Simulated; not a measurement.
Input file:

```yaml
crystal:
  lattice:
    - [-2.166, 2.166, 3.32]
    - [2.166, -2.166, 3.32]
    - [2.166, 2.166, -3.32]
  atoms:
    - { symbol: B, position: [0.75, 0.25, 0.5] }
    - { symbol: P, position: [0.0, 0.0, 0.0] }
    - { symbol: O, position: [0.391, 0.269, 0.398] }
    - { symbol: O, position: [0.731, 0.129, 0.122] }
    - { symbol: O, position: [0.871, 0.993, 0.602] }
    - { symbol: O, position: [0.007, 0.609, 0.878] }
basis:
  ecutwfc: 500
kpoints:
  mp_grid: { grid: [6, 6, 6] }
hamiltonian:
  xc: r2scan
scf:
  occupations: { method: gaussian, width: 0.1 }
output:
  forces: true
  stress: true
  eigenvalues: true
```

Launched with
```bash
dft run input.yaml --threads 2 --pin off --max-ram 5120MiB --backend cpu --events-out ev --progress --plain --runs-dir out
```

The calculation used DFT r2SCAN, scalar-relativistic, plane waves, PAW.

Part of what the program printed, abridged (iterations and final results):

```
SCF iter   1: F=—  HF=-3194.247804 eV  |F-HF|=—  |Δ(HF+E_count)|=         —  Δρ=9.75e-3  dr2=5.53e-2  dr2_τ=7.12e-1  ethr=1.77e-3  ⟨swp⟩=6.4  Hψ=4905  notcnv=0
SCF iter   2: F=—  HF=-3194.451796 eV  |F-HF|=—  |Δ(HF+E_count)|=   2.04e-1  Δρ=5.63e-3  dr2=7.57e-3  dr2_τ=1.83e-3  ethr=1.73e-4  ⟨swp⟩=2.1  Hψ=1817  notcnv=0  defer=60
SCF iter   3: F=—  HF=-3194.452082 eV  |F-HF|=—  |Δ(HF+E_count)|=   2.86e-4  Δρ=2.23e-3  dr2=1.32e-3  dr2_τ=1.72e-4  ethr=2.37e-5  ⟨swp⟩=2.6  Hψ=1306  notcnv=0  defer=24
automatic band count: iteration 3 solves 21 bands in place of 22: the levels show a gap, and the empty bands left out lie too high to hold charge; the band table lists the bands solved (type scf.n_extra_bands for more)
SCF iter   4: F=—  HF=-3194.452236 eV  |F-HF|=—  |Δ(HF+E_count)|=   1.54e-4  Δρ=3.31e-4  dr2=4.06e-5  dr2_τ=7.73e-6  ethr=4.12e-6  ⟨swp⟩=2.8  Hψ=1415  notcnv=0  defer=24
SCF iter   5: F=—  HF=-3194.452228 eV  |F-HF|=—  |Δ(HF+E_count)|=   8.78e-6  Δρ=9.21e-5  dr2=1.58e-6  dr2_τ=3.04e-7  ethr=1.27e-7  ⟨swp⟩=2.1  Hψ=1244  notcnv=0  defer=24
SCF iter   6: F=—  HF=-3194.452229 eV  |F-HF|=—  |Δ(HF+E_count)|=   1.25e-6  Δρ=1.86e-5  dr2=1.27e-7  dr2_τ=1.52e-8  ethr=4.93e-9  ⟨swp⟩=2.2  Hψ=1348  notcnv=0  defer=24
SCF iter   7: F=-3194.452229 eV  HF=-3194.452229 eV  |F-HF|=3.20e-9  |Δ(HF+E_count)|=   3.39e-8  Δρ=4.80e-6  dr2=3.22e-9  dr2_τ=7.64e-10  ethr=3.13e-10  ⟨swp⟩=9.8  Hψ=3726  notcnv=0
SCF 1 converged in 7 iterations: F = -3194.452229 eV  dr2 = 3.22e-9
SCF converged after 7 iterations
Free energy (F): -3194.452229 eV
Harris-Foulkes:  -3194.452229 eV  (|F-HF|=3.20e-9)
Internal energy: -3194.452229 eV  (E = F + TS)
E sigma→0 (E₀):  -3194.452229 eV
Fermi energy:    6.673933 eV
--- Per-component energies (eV) ---
  E_band       = -163.924436
  E_kinetic    = 846.109394
  E_local      = -1989.729318  (includes V_loc(G=0)·N_el)
  E_nonlocal   = 230.843656
  E_hartree    = 706.466496
  E_xc         = -385.545422
  E_vxc        = -534.235036  (∫ρ·V_xc dr)
  E_paw        = -1299.653643  (= ΣΔE_a)
  E_vpaw       = -163.657499  (= ΣTr[D̂ρ^β])
  E_aug_tail   = 0.004183  (compensation charges beyond the density's cutoff)
  E_vtau       = 33.806855  (kinetic-family band-sum trace: ∫τ·v_τ [+ j·A + Jᵃ·Aᵃ] dr)
  E_ewald      = -1302.710527
  E_core_change = -0.237048  (= ΣΔE_core)
  E_smearing   =  0.000000  (= −TS)
--- Forces (eV/Å), atoms counted from 1 ---
  atom   1  B      0.00000000     0.00000000     0.00000000
  atom   2  P      0.00000000     0.00000000     0.00000000
  atom   3  O      0.18461043    -1.07689483    -1.15894409
  atom   4  O     -1.07689483    -0.18461043     1.15894409
  atom   5  O     -0.18461043     1.07689483    -1.15894409
  atom   6  O      1.07689483     0.18461043     1.15894409
--- Stress (GPa, compression-positive) ---
        2.105496      -0.000004       0.000000
        0.000004       2.105496       0.000000
        0.000000       0.000000       1.491416
  P = ⅓ Tr σ = 1.9008 GPa (19.008 kbar)
--- Band table (eV; the first three rows and the last of 36) ---
  k-point 0: bands = ["-19.6730", "-16.3024", "-16.3024", "-16.0997", "-8.6473", "-4.7137", "-4.7137", "-4.0127", "-0.8397", "0.2039", "0.8748", "1.3447", "1.3447", "1.5144", "2.3535", "2.3535", "10.7743", "11.9138", "14.1542", "14.1542", "15.4544"]
  k-point 1: bands = ["-19.5000", "-16.5997", "-16.3299", "-16.1473", "-8.3023", "-4.9936", "-4.4776", "-3.7568", "-1.0038", "0.3672", "0.7016", "1.0577", "1.2775", "1.4402", "2.3565", "2.3924", "11.4692", "12.3032", "13.7888", "14.1417", "15.4039"]
  k-point 2: bands = ["-19.0204", "-17.2950", "-16.3745", "-16.2604", "-7.4598", "-5.5626", "-3.9388", "-3.3975", "-1.2344", "-0.1008", "0.3809", "0.5504", "1.2995", "1.8935", "2.3077", "2.4733", "12.6853", "12.9682", "13.2561", "14.4683", "15.4069"]
  k-point 35: bands = ["-18.5164", "-17.8993", "-16.4061", "-16.4061", "-6.0282", "-5.7114", "-3.7156", "-3.7156", "-0.4766", "-0.2684", "0.1750", "0.1750", "0.4549", "0.4640", "2.5727", "2.5727", "13.0345", "13.0345", "13.4034", "13.5851", "16.1318"]
```

The calculation finished and met its thresholds.

The run took 7.3 s on 2 threads of Arm Neoverse V2 (shared host), peak memory 0.5 GiB.

The k mesh is coarse.